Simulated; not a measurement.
Strain and field gradients in Ta5N6

Cell: a structure deposited in the COD whose atoms were relaxed with PBE, the cell held.

```
Ta N
1.0
     5.17600    0.00000    0.00000
    -2.58800    4.48255    0.00000
     0.00000    0.00000   10.35300
Ta N
10 12
Direct
  0.33333 0.66667 0.00000
  0.66667 0.33333 0.50000
  0.66667 0.33333 0.00000
  0.33333 0.66667 0.50000
  0.32479 0.00000 0.25000
  0.32479 0.32479 0.75000
  0.00000 0.32479 0.25000
  0.67521 0.00000 0.75000
  0.67521 0.67521 0.25000
  0.00000 0.67521 0.75000
  0.33766 0.00000 0.62152
  0.33766 0.33766 0.12152
  0.00000 0.33766 0.62152
  0.66234 0.00000 0.12152
  0.66234 0.66234 0.62152
  0.00000 0.66234 0.12152
  0.00000 0.66234 0.37848
  0.66234 0.66234 0.87848
  0.66234 0.00000 0.37848
  0.00000 0.33766 0.87848
  0.33766 0.33766 0.37848
  0.33766 0.00000 0.87848
```

Atoms are numbered from 1 in the order listed; like atoms form one site, named after its first atom.

Level of theory: DFT, PBE, plane waves and PAW, scalar-relativistic, 420 eV cutoff, Γ-centred 8×8×4 k-points, Fermi–Dirac smearing 0.05 eV.

The cell is stretched along z (the third Cartesian axis of the run's cell), x and y held, and the ions relax again each time.

```
strain along z (%)  Ta1: V along z (10²¹ V/m²)  Ta5: V along z (10²¹ V/m²)  N: V along z (10²¹ V/m²)
                -3                        2.77                        4.15                     -1.06
                -2                        1.60                        4.56                     -0.95
                -1                        0.51                        5.02                     -0.84
                 0                       -0.52                        5.47                     -0.72
                +1                       -1.55                        5.97                     -0.60
                +2                       -2.57                        6.43                     -0.47
                +3                           ?                           ?                         ?
```

(1) Estimate the row at +3 % from the others.

## Answers

(1) Ta1: -3.57; Ta5: 6.88; N: -0.35. Worked for Ta1: a straight line through the other 6 rows has a slope of -1.062 × 10²¹ V/m² per per cent of strain and gives -3.68 at +3 %, against -3.57 from the run, so the response is nearly linear here. For 181Ta that is −81 MHz of C_Q per per cent. Worked for Ta5: a straight line through the other 6 rows has a slope of 0.459 × 10²¹ V/m² per per cent of strain and gives 6.87 at +3 %, against 6.88 from the run, so the response is nearly linear here.

At this cell the PBE pressure is 7 GPa, so with PBE the cell would grow if it were relaxed. With no gap above 0.1 eV, as in a metal, the gradients converge slowly in k; expect changes of a tenth or more on a denser mesh. Without spin–orbit coupling the gradients at and beside Ta can be off by some per cent, at some sites by more. With these PAW files V_zz is typically within 2 to 3 % of all-electron values, but misses above 10 % occur on Ta.

Cost: 7 timed runs behind this (inputs of 22 atoms) took 13 to 19 s of wall time each (median 15 s), on 4 threads of AMD EPYC 9R45 (Zen 5). Launch command: `dft run input.yaml --threads 4 --pin off --max-ram 8192MiB --backend cpu --events-out ev --progress --plain --runs-dir out`. The hosts were shared, and the program was a development build.
